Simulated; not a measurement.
# HfTe2 (P-3m1): a series of runs, part 2 of 2

## Step 5: Equation of state, RPBE+D4

The input, run.py:

```python
import json

import ase.io
import numpy as np
from ase.calculators.calculator import CalculationFailed, Calculator
from ase.stress import full_3x3_to_voigt_6_stress
from ase.units import GPa
from ase.eos import EquationOfState

import dft as az

class DftCalculator(Calculator):
    implemented_properties = ["energy", "free_energy", "forces", "stress", "magmom"]

    def calculate(self, atoms, properties, system_changes):
        super().calculate(atoms, properties, system_changes)
        structure = atoms.copy()
        structure.set_constraint()
        structure.set_momenta(None)
        structure.set_masses(None)
        outcome = (
            az.Crystal.from_ase(structure)
            .calculation()
            .basis(xc_grid=2)
            .kpoints(8, 8, 4)
            .functional("rpbe", dispersion="d4")
            .pseudopotentials(kind="paw")
            .scf(tolerance=2e-10)
            .occupations(method="cold", width=0.1)
            .forces()
            .stress()
            .run(threads=2)
        )
        if not outcome.report["converged"]:
            raise CalculationFailed("SCF not converged")
        report = outcome.report
        self.results = {
            "free_energy": report["lagrangian_ev"],
            "energy": report["lagrangian_ev"],
            "forces": np.array(report["forces_ev_ang"]),
            "stress": -GPa * full_3x3_to_voigt_6_stress(report["stress_gpa"]),
            "magmom": report["magnetization_mub"],
        }

np.set_printoptions(precision=5, suppress=True, linewidth=110)
atoms = ase.io.read("POSCAR", format="vasp")
atoms.calc = DftCalculator()
cell = atoms.cell.copy()
volumes, energies = [], []
for x in (0.94, 0.96, 0.98, 1.0, 1.02, 1.04, 1.06):
    atoms.set_cell(cell * x ** (1 / 3), scale_atoms=True)
    volumes.append(atoms.get_volume() / len(atoms))
    energies.append(atoms.get_potential_energy() / len(atoms))
    print(f"x {x:.2f}  V = {volumes[-1]:.4f} A^3/atom  E = {energies[-1]:.6f} eV/atom  P = {-atoms.get_stress()[:3].mean() / GPa:.3f} GPa")
v0, e0, b0 = EquationOfState(volumes, energies, eos="vinet").fit()
print(f"V0 = {v0:.4f} A^3/atom, E0 = {e0:.6f} eV/atom, B0 = {b0 / GPa:.2f} GPa")
```

The input, POSCAR:

```
HfTe2
1.0
    3.9924001523      0.0000000000      0.0000000000
   -1.9962000762      3.4575199540      0.0000000000
    0.0000000000      0.0000000000      7.0323627100
Hf Te
1 2
Direct
    0.0000000000      0.0000000000      0.0000000000
    0.6666666667      0.3333333333      0.7526993500
    0.3333333333      0.6666666667      0.2473006500
```

The run is started by

```console
$ python run.py
```

Wall time 25 s (2 threads of Arm Neoverse V2, shared host); peak memory 0.57 GiB.

Results (log left out):

```yaml
Equilibrium_volume: 31.64 Å³/atom
Bulk_modulus_at_fixed_shape_and_positions: 63 GPa
Pressure_derivative_of_the_bulk_modulus: 4.5
```

Energy against volume, from the lowest point:
```tsv
volume (Å³/atom)	energy (meV/atom)
30.416	9.89
31.063	2.09
31.711	0.00
32.358	3.03
33.005	10.64
33.652	22.35
34.299	37.70
```

Caveat: the potentials were made for another functional, which shifts forces and pressure; the cell was scaled at fixed shape and fractional positions, which overstates the stiffness of a crystal with free parameters, most of all of layers and chains.

## Step 6: Projected density of states, LDA (cell strained at random at fixed volume)

The input, run.py:

```python
import json

import ase.io
import numpy as np

import dft as az

atoms = ase.io.read("POSCAR", format="vasp")

calculation = (
    az.Crystal.from_ase(atoms)
    .calculation()
    .kpoints(6, 6, 3)
    .functional("lda")
    .pseudopotentials(kind="nc", accuracy="standard", xc_functional="lda")
    .scf(extra_bands=7)
    .occupations(method="gaussian", width=0.025)
    .eigensolver(kind="davidson")
    .density_of_states(energy_step=0.05, projected=True, nscf_kmesh=(9, 9, 5))
    .forces()
    .stress()
    .band_table(publish=True)
)
outcome = calculation.run(threads=2, events_out="events.jsonl")

report = outcome.report
for line in open("events.jsonl"):
    event = json.loads(line)
    if event["event"] == "scf_iter":
        d = event["data"]
        print(f"SCF {d['iter']:3d}  HF = {d['harris_foulkes_ev']:.6f} eV  dr2 = {d['dr2_ev']:.2e} eV")
    elif event["event"] in ("relax_step", "md_step"):
        d = event["data"]
        print(f"{event['event']} {d['step']:3d}  E = {d['lagrangian_ev']:.6f} eV")
np.set_printoptions(precision=5, suppress=True, linewidth=110)
print("converged:", report["converged"], "after", report["n_iterations"], "iterations")
print(f"free energy {report['free_energy_ev']:.6f} eV, Fermi level {report['fermi_energy_ev']:.4f} eV")
for key in ("band_edges_ev", "magnetization_mub", "site_moments_mub", "site_moments_nc_mub", "forces_ev_ang",
                "stress_gpa"):
    if report.get(key) is not None:
        print(key, np.array(report[key]), sep="\n")
```

The input, POSCAR:

```
HfTe2
1.0
    4.0025450000      0.0500910000      0.0194220000
   -1.9578930000      3.4943840000      0.0061080000
    0.0342100000      0.0321740000      6.8925160000
Hf Te
1 2
Direct
    0.0000000000      0.0000000000      0.0000000000
    0.6666666667      0.3333333333      0.7526993500
    0.3333333333      0.6666666667      0.2473006500
```

Potentials or basis: PseudoDojo LDA.

The run is started by

```console
$ python run.py
```

Wall time 70 s (2 threads of Arm Neoverse V2, shared host); peak memory 1.4 GiB.

It converged, with:

- Free energy: -7228.7075 eV
- Pressure: -4.0 GPa
- Largest force: 0.181 eV/Å
- Band gap on the k mesh: none (metal or under the smearing width)
- Density of states at the Fermi level: 0.26 states/eV per cell

Forces on the atoms (eV/Å):
```
Hf   0.000  0.000  0.000
Te  -0.002  0.107  0.146
Te   0.002 -0.107 -0.146
```

Stress tensor (GPa, compression positive):
```
-4.15 -0.57  0.00
-0.57 -5.38 -0.66
 0.00 -0.66 -2.40
```

Levels at points of the mesh, in eV from the Fermi level:
| k point | band 19 | band 20 | band 21 | band 22 | band 23 | band 24 | band 25 | band 26 |
| --- | --- | --- | --- | --- | --- | --- | --- | --- |
| (0.00, 0.00, 0.00) | -2.28 | -0.08 | 0.10 | 0.26 | 0.65 | 0.79 | 0.85 | 3.78 |
| (0.00, -0.50, 0.00) | -2.60 | -2.37 | -2.25 | -1.31 | 0.10 | 1.92 | 2.18 | 3.33 |
| (-0.50, 0.00, 0.00) | -2.60 | -2.40 | -2.20 | -1.32 | 0.08 | 1.91 | 2.15 | 3.43 |
| (-0.50, -0.50, 0.00) | -2.60 | -2.40 | -2.28 | -1.57 | 0.06 | 2.08 | 2.12 | 3.39 |

States per cell in windows of 1 eV (zero at the Fermi level; states under -8 eV left out):
| from (eV) | total | Te 5p | Hf 5d | Hf 6s | Te 5s | Hf 5p |
| --- | --- | --- | --- | --- | --- | --- |
| -8.0 | 0.00 | 0.00 | 0.00 | 0.00 | 0.00 | 0.00 |
| -7.0 | 0.00 | 0.00 | 0.00 | 0.00 | 0.00 | 0.00 |
| -6.0 | 0.00 | 0.00 | 0.00 | 0.00 | 0.00 | 0.00 |
| -5.0 | 1.63 | 1.01 | 0.25 | 0.27 | 0.08 | 0.00 |
| -4.0 | 2.36 | 1.75 | 0.43 | 0.07 | 0.07 | 0.01 |
| -3.0 | 4.14 | 2.72 | 1.25 | 0.04 | 0.07 | 0.01 |
| -2.0 | 2.95 | 2.34 | 0.46 | 0.02 | 0.07 | 0.01 |
| -1.0 | 0.89 | 0.72 | 0.14 | 0.00 | 0.01 | 0.00 |
| 0.0 | 1.62 | 0.27 | 1.24 | 0.04 | 0.03 | 0.00 |
| 1.0 | 2.26 | 0.49 | 1.65 | 0.04 | 0.01 | 0.00 |
| 2.0 | 2.14 | 0.27 | 1.69 | 0.12 | 0.01 | 0.00 |
| 3.0 | 2.72 | 0.83 | 1.22 | 0.11 | 0.09 | 0.00 |
| 4.0 | 2.13 | 0.58 | 0.63 | 0.22 | 0.09 | 0.00 |
| 5.0 | 2.37 | 0.42 | 0.27 | 0.36 | 0.11 | 0.00 |
| 6.0 | 0.76 | 0.08 | 0.03 | 0.10 | 0.02 | 0.00 |
| 7.0 | 0.02 | 0.00 | 0.00 | 0.00 | 0.00 | 0.00 |

Spin-orbit coupling is left out, which matters for the levels of Hf, Te.

## Step 7: Summary

```csv
task,level,potentials or basis,spin,cell,k mesh,cutoff (eV),smearing,driver,eos,other keys,gap on the mesh (eV),pressure (GPa),largest force (eV/Å)
projected density of states,PBEsol,built-in PAW,"SOC, no magnetisation",volume scaled by 0.96,8 × 8 × 4,420,cold 0.05 eV,chain,-,basis.ecutrho_ratio = 4,none,0.3,0.43
equation of state,RPBE+D4,built-in PAW,off,as given,8 × 8 × 4,420,cold 0.1 eV,calculator,vinet,-,-,-,-
projected density of states,LDA,PseudoDojo LDA,off,cell strained at random at fixed volume,6 × 6 × 3,1120,gaussian 0.025 eV,chain,-,scf.eigensolver.kind = davidson,none,-4.0,0.18
```

Caveats: this functional lacks dispersion, which binds the layers, so the pressure and a relaxed spacing across them are unreliable (some runs); the potentials were made for another functional, which shifts forces and pressure (some runs); the cell was scaled at fixed shape and fractional positions, which overstates the stiffness of a crystal with free parameters, most of all of layers and chains (some runs).

Absolute energies hang on the potentials; compare differences alone.
